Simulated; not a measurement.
# MgF2: response to strain

Aim: deform MgF2 (equal xx and yy strain of -3 %) and compute stress, forces and field gradients with LAPW, PAW and all-electron datasets made for the crystal.

Computed with an electronic-structure code (DFT LDA, scalar-relativistic, unless a step's input says otherwise).

## Step 1: The starting structure

The structure is tetragonal, space group P4_2/mnm (No. 136). The conventional cell has a = 4.621 Å, b = 4.621 Å, c = 3.016 Å, α = 90.00°, β = 90.00°, γ = 90.00°. Mg (site symmetry mmm) has 6 F at 1.98 Å as nearest neighbours. Around F (site symmetry m2m) lie 3 Mg at 1.98 Å.

As a file:

```xyz
6
Lattice="4.6213 0.0000 0.0000 0.0000 4.6213 0.0000 0.0000 0.0000 3.0159" Properties=species:S:1:pos:R:3 pbc="T T T"
Mg    0.0000    0.0000    0.0000
Mg    2.3107    2.3107    1.5079
F     1.3993    1.3993    0.0000
F     0.9113    3.7100    1.5079
F     3.2220    3.2220    0.0000
F     3.7100    0.9113    1.5079
```

Atoms are numbered in the order of the input: Mg1, Mg2, F3, F4, F5, F6.

## Step 2: The deformed structure

Space group P4_2/mnm before, P4_2/mnm after.

## Step 3: All-electron LAPW

input.yaml

```yaml
crystal:
  lattice:
    - [4.482661, 0.0, 0.0]
    - [0.0, 4.482661, 0.0]
    - [0.0, 0.0, 3.0159]
  atoms:
    - { symbol: Mg, position: [0.0, 0.0, 0.0] }
    - { symbol: Mg, position: [0.5, 0.5, 0.5] }
    - { symbol: F, position: [0.3028, 0.3028, 0.0] }
    - { symbol: F, position: [0.1972, 0.8028, 0.5] }
    - { symbol: F, position: [0.6972, 0.6972, 0.0] }
    - { symbol: F, position: [0.8028, 0.1972, 0.5] }
kpoints:
  mp_grid: { grid: [5, 5, 7] }
  band_path:
    path:
      - [0.0, 0.0, 0.0]
      - [0.0, 0.5, 0.0]
      - [0.5, 0.5, 0.0]
      - [0.0, 0.0, 0.0]
      - [0.0, 0.0, 0.5]
      - [0.0, 0.5, 0.5]
      - [0.5, 0.5, 0.5]
      - [0.0, 0.0, 0.5]
      - [0.0, 0.5, 0.0]
    npoints: 5
scf:
  occupations: { method: fermi_dirac, width: 0.02 }
hamiltonian:
  xc: lda
  pseudopotentials: { kind: all_electron, lapw: { basis_error: 0.001 } }
output:
  forces: true
  stress: true
  eigenvalues: true
```

Started as:

```bash
$ dft run input.yaml --threads 2 --pin off --max-ram 8192MiB --backend cpu --events-out ev --progress --plain --runs-dir out
```

The log of the run (excerpt; [...] marks lines left out):

```text
LAPW: plane waves up to 10.166 Å⁻¹, error target 1.0e-3 eV per atom; small_component_spin mean_spin; F in spheres of 0.947 Å, 7 of its electrons in bands, Dirac shells []; Mg in spheres of 0.973 Å, 10 of its electrons in bands, Dirac shells []
[...]
Pseudopotentials: kind: all_electron
Pseudopotential: Mg, LAPW, valence charge 10, Koelling and Harmon's equation, gaussian nucleus
Pseudopotential: F, LAPW, valence charge 7, Koelling and Harmon's equation, gaussian nucleus
Functional definition: SPW92
[...]
Crystal: 6 atoms, lattice volume = 60.602 Å³
Basis set: ecut = 393.7530050594228 eV, 1081 PW (Γ), exchange–correlation at level 2
Bands: 30, of which v1, the nominal top of the filled ones, is band 24 counted from 1 (23 counted from 0)
Symmetry: 16 space group operations
Space group: P42/mnm (ITA 136), of the structure as read, at distance tolerance 3.9e-5 Å
k-points: 24 of 175
[...]
SCF iter   1: F=—  HF=-21688.324433 eV  |F-HF|=—  |Δ(HF+E_count)|=         —  Δρ=7.39e-2  dr2=3.06e0  ethr=6.39e-3  ⟨swp⟩=2.1  Hψ=4801  notcnv=0
[...]
SCF iter   8: F=-21685.823202 eV  HF=-21685.823202 eV  |F-HF|=4.40e-10  |Δ(HF+E_count)|=   7.44e-8  Δρ=1.70e-6  dr2=2.65e-9  ethr=4.39e-10  ⟨swp⟩=2.1  Hψ=2019  notcnv=0
[...]
NSCF: frozen V_eff on 41 k-points
SCF converged after 8 iterations
Free energy (F): -21685.823202 eV
[...]
E sigma→0 (E₀):  -21685.823202 eV
Fermi energy:    6.254398 eV
[...]
--- Forces (eV/Å), atoms counted from 1 ---
  atom   1  Mg     0.00000000    -0.00000000     0.00000000
  atom   2  Mg     0.00000000     0.00000000     0.00000000
  atom   3  F      0.01738274     0.01738274     0.00000000
  atom   4  F     -0.01738274     0.01738274     0.00000000
  atom   5  F     -0.01738274    -0.01738274     0.00000000
  atom   6  F      0.01738274    -0.01738274     0.00000000
[...]
--- Stress (GPa, compression-positive) ---
        4.455009       0.000000       0.000000
        0.000000       4.455009       0.000000
        0.000000       0.000000       2.362287
  P = ⅓ Tr σ = 3.7574 GPa (37.574 kbar)
--- Band table (eV; the first three rows and the last of 24) ---
[...]
```

Wall time 15 s (2 threads of Arm Neoverse V2, shared host); peak memory 0.4 GiB.

This run gives: pressure 3.76 GPa; gap 7.27 eV, direct at Γ; largest force 0.025 eV/Å.

## Step 4: PAW with frozen cores

input.yaml

```yaml
crystal:
  lattice:
    - [4.482661, 0.0, 0.0]
    - [0.0, 4.482661, 0.0]
    - [0.0, 0.0, 3.0159]
  atoms:
    - { symbol: Mg, position: [0.0, 0.0, 0.0] }
    - { symbol: Mg, position: [0.5, 0.5, 0.5] }
    - { symbol: F, position: [0.3028, 0.3028, 0.0] }
    - { symbol: F, position: [0.1972, 0.8028, 0.5] }
    - { symbol: F, position: [0.6972, 0.6972, 0.0] }
    - { symbol: F, position: [0.8028, 0.1972, 0.5] }
kpoints:
  mp_grid: { grid: [5, 5, 7] }
scf:
  occupations: { method: fermi_dirac, width: 0.02 }
hamiltonian:
  xc: lda
  pseudopotentials: { kind: paw }
output:
  forces: true
  stress: true
  eigenvalues: true
  efg: { contact_densities: true }
```

Started as:

```bash
$ dft run input.yaml --threads 2 --pin off --max-ram 8192MiB --backend cpu --events-out ev --progress --plain --runs-dir out
```

The log of the run:

```text
Engine: dft
Pseudopotentials: kind: paw
Pseudopotential: Mg, paw, valence charge 10, recommended cutoff 420 eV (normal)
Pseudopotential: F, paw, valence charge 7, recommended cutoff 420 eV (normal)
[... 1 set-up line as earlier in the session ...]
  exchange = slater_x
  correlation = pw_c
Crystal: 6 atoms, lattice volume = 60.602 Å³
Basis set: ecut = 420 eV, 1187 PW (Γ)
Bands: 30, of which v1, the nominal top of the filled ones, is band 24 counted from 1 (23 counted from 0)
[... 2 set-up lines as earlier in the session ...]
k-points: 24 of 175
Non-local potential: Mg, projectors of the file, l = 0: 3, l = 1: 2, l = 2: 1
Non-local potential: F, projectors of the file, l = 0: 2, l = 1: 2, l = 2: 1
PAW form: soft (Blöchl's): semilocal exchange-correlation on the pseudo side does not see the compensation charge
PAW frozen core: Mg, regenerated for the run's functional, and the local potential with it (the file was generated under x = pbe(κ = 0.804, μ = 0.2195149727645171), c = pbe(β = 0.06672455060314922))
PAW frozen core: F, regenerated for the run's functional, and the local potential with it (the file was generated under x = pbe(κ = 0.804, μ = 0.2195149727645171), c = pbe(β = 0.06672455060314922))
PAW one-centre angular grid: Mg, 110 points (default); XC on 64 Gauss nodes
PAW one-centre angular grid: F, 110 points (default); XC on 64 Gauss nodes
Initial density: superposition of atomic densities (neutral atoms: chi_scale 0, normalization atom), corrected by the library's trained network
Initial wavefunctions: pseudopotential atomic-orbital guess
Functional: x = slater, c = lda
SCF iter   1: F=—  HF=-6988.731500 eV  |F-HF|=—  |Δ(HF+E_count)|=         —  Δρ=2.22e-2  dr2=1.98e-1  ethr=1.77e-3  ⟨swp⟩=6.0  Hψ=3328  notcnv=0
preconditioner: auto → Resta (q_TF=auto, 2.624 Å⁻¹)  ε∞=2.9  [insulator: Δε(μ)=7.042 eV  Ē_g=19.785 eV  σ=0.020 eV  W_gap=1.00  n_scr=18 (ndim 8)  ℏωp=27.0 eV  f_vac=0.070  D(μ)=0.00/eV (n_scr^D=0)  ε∞_Penn≈2.9]
SCF iter   2: F=—  HF=-6988.662438 eV  |F-HF|=—  |Δ(HF+E_count)|=   6.91e-2  Δρ=5.00e-3  dr2=4.64e-3  ethr=4.13e-4  ⟨swp⟩=2.1  Hψ=1286  notcnv=0  defer=39
SCF iter   3: F=—  HF=-6988.660201 eV  |F-HF|=—  |Δ(HF+E_count)|=   2.24e-3  Δρ=2.15e-3  dr2=1.40e-3  ethr=9.66e-6  ⟨swp⟩=2.0  Hψ=1361  notcnv=0  defer=15
automatic band count: iteration 3 solves 29 bands in place of 30: the levels show a gap, and the empty bands left out lie too high to hold charge; the band table lists the bands solved (type scf.n_extra_bands for more)
SCF iter   4: F=—  HF=-6988.659749 eV  |F-HF|=—  |Δ(HF+E_count)|=   4.52e-4  Δρ=3.70e-4  dr2=4.30e-5  ethr=2.91e-6  ⟨swp⟩=2.0  Hψ=1212  notcnv=0  defer=15
SCF iter   5: F=—  HF=-6988.659742 eV  |F-HF|=—  |Δ(HF+E_count)|=   7.16e-6  Δρ=4.54e-5  dr2=4.39e-7  ethr=8.95e-8  ⟨swp⟩=2.0  Hψ=1189  notcnv=0  defer=15
SCF iter   6: F=-6988.659742 eV  HF=-6988.659742 eV  |F-HF|=1.98e-8  |Δ(HF+E_count)|=   3.11e-7  Δρ=6.09e-6  dr2=1.27e-8  ethr=2.08e-10  ⟨swp⟩=6.9  Hψ=2888  notcnv=0
SCF 1 converged in 6 iterations: F = -6988.659742 eV  dr2 = 1.27e-8
SCF converged after 6 iterations
Free energy (F): -6988.659742 eV
Harris-Foulkes:  -6988.659742 eV  (|F-HF|=1.98e-8)
Internal energy: -6988.659742 eV  (E = F + TS)
E sigma→0 (E₀):  -6988.659742 eV
Fermi energy:    6.437449 eV
--- Per-component energies (eV) ---
  E_band       = -793.056447
  E_kinetic    = 984.637013
  E_local      = -5159.931851  (includes V_loc(G=0)·N_el)
  E_nonlocal   = 495.235183
  E_hartree    = 1847.977075
  E_xc         = -373.636979
  E_vxc        = -484.125975  (∫ρ·V_xc dr)
  E_paw        = -1293.235251  (= ΣΔE_a)
  E_vpaw       = -324.830484  (= ΣTr[D̂ρ^β])
  E_aug_tail   = 0.007894  (compensation charges beyond the density's cutoff)
  E_ewald      = -3490.466792
  E_core_change = 0.753966  (= ΣΔE_core)
  E_smearing   = -0.000000  (= −TS)
  E_closure    = 0.000000  (closes the sum)
  Σ components = -6988.659742   (vs F -6988.659742, Δ=0.00e0)
--- Forces (eV/Å), atoms counted from 1 ---
  atom   1  Mg     0.00000000    -0.00000000     0.00000000
  atom   2  Mg     0.00000000     0.00000000     0.00000000
  atom   3  F      0.01849541     0.01849541     0.00000000
  atom   4  F     -0.01849541     0.01849541     0.00000000
  atom   5  F     -0.01849541    -0.01849541     0.00000000
  atom   6  F      0.01849541    -0.01849541     0.00000000
  max |Σ_I F_I| component: 3.47e-18 eV/Å
--- Stress (GPa, compression-positive) ---
        4.307414       0.000000       0.000000
        0.000000       4.307414       0.000000
        0.000000       0.000000       2.171220
  P = ⅓ Tr σ = 3.5953 GPa (35.953 kbar)
--- PAW observables at the nuclei: V_zz in 10²¹ V/m², potentials from the cell's mean, atoms counted from 1 ---
  atom   1  Mg V_zz =    +0.973528   η = 0.3392   by run symmetry: allowed
            electrostatic potential = -1100.853039 V   contact ρ = 7712.803570 e/Å³
  atom   2  Mg V_zz =    +0.973528   η = 0.3392   by run symmetry: allowed
            electrostatic potential = -1100.853039 V   contact ρ = 7712.803570 e/Å³
  atom   3  F  V_zz =    -4.468470   η = 0.2041   by run symmetry: allowed
            electrostatic potential = -736.256463 V   contact ρ = 3082.964865 e/Å³
  atom   4  F  V_zz =    -4.468470   η = 0.2041   by run symmetry: allowed
            electrostatic potential = -736.256463 V   contact ρ = 3082.964865 e/Å³
  atom   5  F  V_zz =    -4.468470   η = 0.2041   by run symmetry: allowed
            electrostatic potential = -736.256463 V   contact ρ = 3082.964865 e/Å³
  atom   6  F  V_zz =    -4.468470   η = 0.2041   by run symmetry: allowed
            electrostatic potential = -736.256463 V   contact ρ = 3082.964865 e/Å³
--- Band table (eV; the first three rows and the last of 24) ---
  k-point 0: bands = ["-66.8656", "-66.8640", "-34.3359", "-34.3359", "-34.3038", "-34.3038", "-34.2996", "-34.2937", "-17.8904", "-16.8204", "-16.8204", "-16.7574", "-1.6404", "-0.0994", "0.5350", "0.5350", "0.6334", "0.7377", "1.4241", "1.4241", "2.0249", "2.4770", "2.4770", "2.7915", "10.0829", "15.1010", "15.1010", "16.3233", "17.4097"]
  k-point 1: bands = ["-66.8650", "-66.8635", "-34.3326", "-34.3326", "-34.3103", "-34.3051", "-34.3038", "-34.3038", "-17.7980", "-16.8088", "-16.8088", "-16.7701", "-1.5031", "0.0536", "0.4347", "0.5939", "0.5939", "0.6575", "1.2501", "1.2501", "1.6219", "2.3963", "2.3963", "2.6717", "10.6986", "15.5660", "15.5660", "16.6128", "17.4330"]
  k-point 2: bands = ["-66.8634", "-66.8624", "-34.3341", "-34.3307", "-34.3247", "-34.3247", "-34.3044", "-34.3044", "-17.5550", "-16.8324", "-16.7827", "-16.7827", "-1.1388", "0.0701", "0.3613", "0.4822", "0.6032", "0.6032", "0.8460", "1.0527", "1.0527", "2.1744", "2.1744", "2.3153", "12.1699", "16.6506", "16.6506", "16.6830", "17.5490"]
  k-point 23: bands = ["-66.8619", "-66.8619", "-34.3531", "-34.3522", "-34.3172", "-34.3166", "-34.3065", "-34.3059", "-17.0653", "-17.0312", "-16.8315", "-16.8194", "-1.2697", "-1.1996", "-0.5225", "-0.5034", "0.8740", "1.1958", "1.3202", "1.5548", "2.0145", "2.0820", "2.2275", "2.2622", "15.4431", "16.0921", "16.4869", "16.8905", "17.7493"]
```

Wall time 1.3 s (2 threads of Arm Neoverse V2, shared host); peak memory 0.33 GiB.

In short: pressure 3.60 GPa; gap on the k mesh 7.29 eV (an odd mesh misses the zone boundary); largest force 0.026 eV/Å; Vzz Mg1 0.97 (η = 0.34), F3 -4.47 (η = 0.20) (10²¹ V/m²).

## Step 5: All-electron PAW on datasets made for the crystal

input.yaml: that of step 4 with these lines changed.

```diff
@@ -18,3 +18,3 @@
   xc: lda
-  pseudopotentials: { kind: paw }
+  pseudopotentials: { kind: all_electron, datasets: crystal }
 output:
```

Started as:

```bash
$ dft run input.yaml --threads 2 --pin off --max-ram 8192MiB --backend cpu --events-out ev --progress --plain --runs-dir out
```

The log of the run:

```text
hamiltonian.pseudopotentials.datasets: crystal makes datasets for this crystal and solves the spheres of its atoms anew in each pass: cutoff 420.0 eV, the density's 1680.0 eV; for an error of 0.50 meV an atom under PBE, 3.0 meV for the cell; an energy difference from a run of another recipe may be off by several times the error for the cell, under r2SCAN by more, where some 0.1 meV an atom stays at smaller errors; F in spheres of 0.942 Å, 7 of its electrons in bands; Mg in spheres of 0.974 Å, 10 of its electrons in bands
[... 2 set-up lines as earlier in the session ...]
Pseudopotential: Mg, paw, valence charge 10, recommended cutoff 420 eV (normal), Koelling and Harmon's equation, gaussian nucleus
Pseudopotential: F, paw, valence charge 7, recommended cutoff 420 eV (normal), Koelling and Harmon's equation, gaussian nucleus
[... 3 set-up lines as earlier in the session ...]
Crystal: 6 atoms, lattice volume = 60.602 Å³
Basis set: ecut = 420 eV, 1187 PW (Γ)
Bands: 30, of which v1, the nominal top of the filled ones, is band 24 counted from 1 (23 counted from 0)
[... 2 set-up lines as earlier in the session ...]
k-points: 24 of 175
Non-local potential: Mg, projectors of the file, l = 0: 2, l = 1: 2
Non-local potential: F, projectors of the file, l = 0: 2, l = 1: 2
[... 1 set-up line as earlier in the session ...]
PAW one-centre angular grid: Mg, 110 points (default); XC on its mesh's 1899 points in the sphere
PAW one-centre angular grid: F, 110 points (default); XC on its mesh's 1909 points in the sphere
Initial density: superposition of atomic densities (neutral atoms: chi_scale 0, normalization atom)
[... 2 set-up lines as earlier in the session ...]
iter 1 solved again at ethr=1.47e-2 eV; its pass at ethr=1.00e-1 eV (dr2=7.05e0 eV) is discarded
SCF iter   1: F=—  HF=-21687.950633 eV  |F-HF|=—  |Δ(HF+E_count)|=         —  Δρ=1.19e-1  dr2=6.96e0  ethr=1.47e-2  ⟨swp⟩=3.1  Hψ=3709  notcnv=0
preconditioner: auto → Resta (q_TF=auto, 2.624 Å⁻¹)  ε∞=2.6  [insulator: Δε(μ)=8.855 eV  Ē_g=21.306 eV  σ=0.020 eV  W_gap=1.00  n_scr=18 (ndim 8)  ℏωp=27.0 eV  f_vac=0.000  D(μ)=0.00/eV (n_scr^D=0)  ε∞_Penn≈2.6]
iter 2 solved again at ethr=6.14e-4 eV; its pass at ethr=1.45e-2 eV (dr2=2.95e-1 eV) is discarded
SCF iter   2: F=—  HF=-21685.946383 eV  |F-HF|=—  |Δ(HF+E_count)|=    2.00e0  Δρ=3.12e-2  dr2=2.95e-1  ethr=6.14e-4  ⟨swp⟩=3.1  Hψ=3285  notcnv=0  defer=8
SCF iter   3: F=—  HF=-21685.846080 eV  |F-HF|=—  |Δ(HF+E_count)|=   1.00e-1  Δρ=1.62e-2  dr2=1.25e-1  ethr=6.14e-4  ⟨swp⟩=2.3  Hψ=1447  notcnv=0  defer=7
SCF iter   4: F=—  HF=-21685.818259 eV  |F-HF|=—  |Δ(HF+E_count)|=   2.78e-2  Δρ=3.56e-3  dr2=2.77e-3  ethr=2.61e-4  ⟨swp⟩=3.0  Hψ=1695  notcnv=0  defer=8
SCF iter   5: F=—  HF=-21685.825374 eV  |F-HF|=—  |Δ(HF+E_count)|=   7.12e-3  Δρ=7.28e-4  dr2=8.92e-5  ethr=5.78e-6  ⟨swp⟩=3.5  Hψ=2060  notcnv=0  defer=6
SCF iter   6: F=—  HF=-21685.825354 eV  |F-HF|=—  |Δ(HF+E_count)|=   1.99e-5  Δρ=1.38e-4  dr2=6.01e-6  ethr=1.86e-7  ⟨swp⟩=3.2  Hψ=1811  notcnv=0  defer=4
SCF iter   7: F=—  HF=-21685.825353 eV  |F-HF|=—  |Δ(HF+E_count)|=   1.29e-6  Δρ=4.55e-5  dr2=8.22e-7  ethr=1.25e-8  ⟨swp⟩=3.2  Hψ=1508  notcnv=0  defer=3
SCF iter   8: F=-21685.825353 eV  HF=-21685.825353 eV  |F-HF|=1.17e-9  |Δ(HF+E_count)|=   3.34e-7  Δρ=8.12e-6  dr2=5.59e-8  ethr=1.71e-9  ⟨swp⟩=3.1  Hψ=1698  notcnv=0  defer=2
SCF 1 converged in 8 iterations: F = -21685.825366 eV  dr2 = 5.59e-8
  Residual-converged pass: ⟨swp⟩=3.0  Hψ=1353  notcnv=0  max |occ|·‖R‖ = 6.4e-6 eV (tolerance 6.7e-6 eV)  dr2=5.54e-8  dr2_onsite=8.89e-9  max |Δocc| = 0.0e0
SCF converged after 8 iterations
Free energy (F): -21685.825366 eV
Harris-Foulkes:  -21685.825366 eV  (|F-HF|=1.17e-9)
Internal energy: -21685.825366 eV  (E = F + TS)
E sigma→0 (E₀):  -21685.825366 eV
Past the cutoff: the bands carry plane waves up to 1.75 times it, of which those up to 1.5 times it add -0.000552 eV an atom, each by itself; the spheres take 0.000386 eV an atom off the energy for waves past 1.75 times it
By the cutoff:   a pressure is off by up to 0.011 GPa (1.2 times the spheres' own share and the shells' term, over an atom's volume, and 0.004 GPa: a bound that held against runs at twice the plane waves)
Past the cutoffs: a stress includes 0.0036 GPa for waves and charges beyond them, in addition to the slope of what the spheres take
In the spheres:  the bands' charges fall short by 1.9e-6 e at most (sound up to 1e-3)
Fermi energy:    6.254275 eV
--- Per-component energies (eV) ---
  The terms above E_closure are by the made datasets' own strengths, without shells solved beside the bands.
--- Forces (eV/Å), atoms counted from 1 ---
  atom   1  Mg     0.00000000    -0.00000000     0.00000000
  atom   2  Mg     0.00000000     0.00000000     0.00000000
  atom   3  F      0.01739299     0.01739299     0.00000000
  atom   4  F     -0.01739299     0.01739299     0.00000000
  atom   5  F     -0.01739299    -0.01739299     0.00000000
  atom   6  F      0.01739299    -0.01739299     0.00000000
  max |Σ_I F_I| component: 1.04e-17 eV/Å
--- Stress (GPa, compression-positive) ---
        4.454540       0.000000       0.000000
        0.000000       4.454540       0.000000
        0.000000       0.000000       2.359715
  P = ⅓ Tr σ = 3.7563 GPa (37.563 kbar)
--- PAW observables at the nuclei: V_zz in 10²¹ V/m², potentials from the cell's mean, atoms counted from 1 ---
  atom   1  Mg V_zz =    +1.018578   η = 0.3344   by run symmetry: allowed
            electrostatic potential = -1098.905007 V   contact ρ = 7717.084644 e/Å³
  atom   2  Mg V_zz =    +1.018578   η = 0.3344   by run symmetry: allowed
            electrostatic potential = -1098.905007 V   contact ρ = 7717.084644 e/Å³
  atom   3  F  V_zz =    -4.422332   η = 0.2037   by run symmetry: allowed
            electrostatic potential = -734.191677 V   contact ρ = 3083.954290 e/Å³
  atom   4  F  V_zz =    -4.422332   η = 0.2037   by run symmetry: allowed
            electrostatic potential = -734.191677 V   contact ρ = 3083.954290 e/Å³
  atom   5  F  V_zz =    -4.422332   η = 0.2037   by run symmetry: allowed
            electrostatic potential = -734.191677 V   contact ρ = 3083.954290 e/Å³
  atom   6  F  V_zz =    -4.422332   η = 0.2037   by run symmetry: allowed
            electrostatic potential = -734.191677 V   contact ρ = 3083.954290 e/Å³
--- Band table (eV; the first three rows and the last of 24) ---
  k-point 0: bands = ["-67.0309", "-67.0291", "-34.4935", "-34.4935", "-34.4630", "-34.4630", "-34.4591", "-34.4532", "-18.0598", "-16.9954", "-16.9954", "-16.9316", "-1.8128", "-0.2760", "0.3618", "0.3618", "0.4605", "0.5661", "1.2509", "1.2509", "1.8534", "2.3050", "2.3050", "2.6172", "9.8909", "14.9190", "14.9190"]
  k-point 1: bands = ["-67.0302", "-67.0286", "-34.4903", "-34.4903", "-34.4698", "-34.4647", "-34.4630", "-34.4630", "-17.9680", "-16.9838", "-16.9838", "-16.9446", "-1.6755", "-0.1231", "0.2614", "0.4207", "0.4207", "0.4860", "1.0772", "1.0772", "1.4499", "2.2240", "2.2240", "2.4972", "10.5085", "15.3854", "15.3854"]
  k-point 2: bands = ["-67.0286", "-67.0275", "-34.4938", "-34.4904", "-34.4823", "-34.4823", "-34.4635", "-34.4635", "-17.7267", "-17.0073", "-16.9576", "-16.9576", "-1.3114", "-0.1032", "0.1894", "0.3055", "0.4295", "0.4295", "0.6722", "0.8804", "0.8804", "2.0009", "2.0009", "2.1403", "11.9834", "16.4737", "16.4737"]
  k-point 23: bands = ["-67.0270", "-67.0270", "-34.5129", "-34.5119", "-34.4744", "-34.4737", "-34.4661", "-34.4656", "-17.2396", "-17.2057", "-17.0061", "-16.9943", "-1.4427", "-1.3726", "-0.6973", "-0.6782", "0.7023", "1.0238", "1.1489", "1.3828", "1.8395", "1.9072", "2.0537", "2.0886", "15.2617", "15.9107", "16.3078"]
```

Wall time 5.1 s (2 threads of Arm Neoverse V2, shared host); peak memory 0.56 GiB.

Read from it: pressure 3.76 GPa; gap on the k mesh 7.27 eV (an odd mesh misses the zone boundary); largest force 0.025 eV/Å; Vzz Mg1 1.02 (η = 0.33), F3 -4.42 (η = 0.20) (10²¹ V/m²).

## Step 6: Stress and forces compared

Stress (GPa, compression positive):

```tsv
method	xx	yy	zz	yz	xz	xy
LAPW	4.46	4.46	2.36	0.00	0.00	0.00
PAW	4.31	4.31	2.17	0.00	0.00	0.00
crystal datasets	4.45	4.45	2.36	0.00	0.00	0.00
```

Forces (eV/Å):

```tsv
atom	LAPW x	LAPW y	LAPW z	PAW x	PAW y	PAW z	crystal datasets x	crystal datasets y	crystal datasets z
Mg1	0.000	0.000	0.000	0.000	0.000	0.000	0.000	0.000	0.000
Mg2	0.000	0.000	0.000	0.000	0.000	0.000	0.000	0.000	0.000
F3	0.017	0.017	0.000	0.018	0.018	0.000	0.017	0.017	0.000
F4	-0.017	0.017	0.000	-0.018	0.018	0.000	-0.017	0.017	0.000
F5	-0.017	-0.017	0.000	-0.018	-0.018	0.000	-0.017	-0.017	0.000
F6	0.017	-0.017	0.000	0.018	-0.018	0.000	0.017	-0.017	0.000
```

```
          method  pressure (GPa)  gap on the k mesh (eV)  largest force (eV/Å)  Vzz Mg1 (10²¹ V/m²)  Vzz F3 (10²¹ V/m²)  SCF cycles, all passes
            LAPW            3.76                    7.27                 0.025                    –                   –                       8
             PAW            3.60                    7.29                 0.026                 0.97               -4.47                       6
crystal datasets            3.76                    7.27                 0.025                 1.02               -4.42                       8
```

## Step 7: Results

| quantity | value |
| --- | --- |
| pressure | LAPW 3.76, PAW 3.60, crystal datasets 3.76 GPa |
| largest shear or deviatoric stress (LAPW) | 1.40 GPa |

**Reading.** The largest part of the stress beyond the pressure is 1.40 GPa in size, in the zz component; the atoms are carried along and not relaxed. No run of the undeformed cell stands beside it, so the pressure holds what the given cell had before the change. PAW: stress within 0.19 GPa of LAPW, forces within 1 meV/Å. Crystal datasets: stress within 0.01 GPa of LAPW, forces within 1 meV/Å.
